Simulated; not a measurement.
# Density of states of CuAu

```
CELL_PARAMETERS angstrom
2.85070 0.00000 0.00000
0.00000 2.85070 0.00000
0.00000 0.00000 3.58161
ATOMIC_POSITIONS crystal
Cu 0.50000 0.50000 0.50000
Au 0.00000 0.00000 0.00000
```

The cell is the one relaxed in the Materials Project (mp-522), not relaxed further here; entries there can be hypothetical.

Spin–orbit coupling is left out, though it moves levels of the heavy atoms by tenths of an eV or more.

These are results of an electronic-structure code, DFT, r2SCAN, all-electron LAPW, scalar-relativistic, not measurements.

The runs use a Γ-centred 12×12×9 k mesh, Fermi–Dirac smearing of 0.05 eV, basis error target 0.5 meV/atom, no spin polarisation.

States per eV and cell, averaged over 0.6 eV, from -10.0 to 6.6 eV, with energies (bin centres) from the Fermi level; empty bins are left out. The partial columns, the largest 4 alone, are projections on Löwdin-orthogonalised atomic shells (those that the program's projection atoms carry: the occupied ones and, for some elements, an empty d or f shell; other empty shells have no column), summed over atoms of an element. Weights on diffuse s and p shells depend on that basis and aren't pure angular character.

```
E (eV)  total  Cu 3d  Au 5d  Au 6s  Cu 4s
  -9.8   0.04   0.00   0.00   0.02   0.02
  -9.2   0.13   0.00   0.00   0.07   0.06
  -8.6   0.21   0.00   0.01   0.11   0.08
  -8.0   0.33   0.01   0.04   0.18   0.10
  -7.4   0.54   0.02   0.15   0.23   0.12
  -6.8   1.96   0.13   1.28   0.28   0.25
  -6.2   2.69   0.22   2.14   0.11   0.20
  -5.6   3.35   0.42   2.72   0.13   0.05
  -5.0   2.98   0.43   2.37   0.10   0.05
  -4.4   3.65   0.67   2.80   0.11   0.04
  -3.8   2.45   0.55   1.67   0.12   0.08
  -3.2   1.88   1.10   0.55   0.06   0.11
  -2.6   5.47   4.69   0.59   0.03   0.08
  -2.0   7.77   6.33   1.30   0.04   0.05
  -1.4   1.98   1.38   0.41   0.08   0.09
  -0.8   0.60   0.25   0.09   0.08   0.12
  -0.2   0.55   0.13   0.09   0.12   0.09
   0.4   0.58   0.08   0.09   0.15   0.10
   1.0   0.55   0.06   0.07   0.13   0.10
   1.6   0.49   0.04   0.05   0.11   0.10
   2.2   0.46   0.03   0.03   0.09   0.09
   2.8   0.43   0.02   0.02   0.08   0.08
   3.4   0.44   0.02   0.02   0.09   0.07
   4.0   0.48   0.02   0.02   0.11   0.09
   4.6   0.47   0.01   0.02   0.10   0.11
   5.2   0.52   0.01   0.02   0.08   0.14
   5.8   0.72   0.01   0.02   0.11   0.19
   6.4   0.69   0.01   0.02   0.09   0.15
```

Task: Where is the centre of the filled Cu 3d states between -14 eV and the top of the filled states?

Result: -2.62 eV from the Fermi level.

Timing: the run behind this (2 atoms in its input) took 90 s on one thread (processor not recorded). Launch command: `dft run input.yaml --threads 1 --pin off --max-ram 2048MiB --backend cpu --events-out ev --progress --plain --runs-dir out`. The program was a development build.
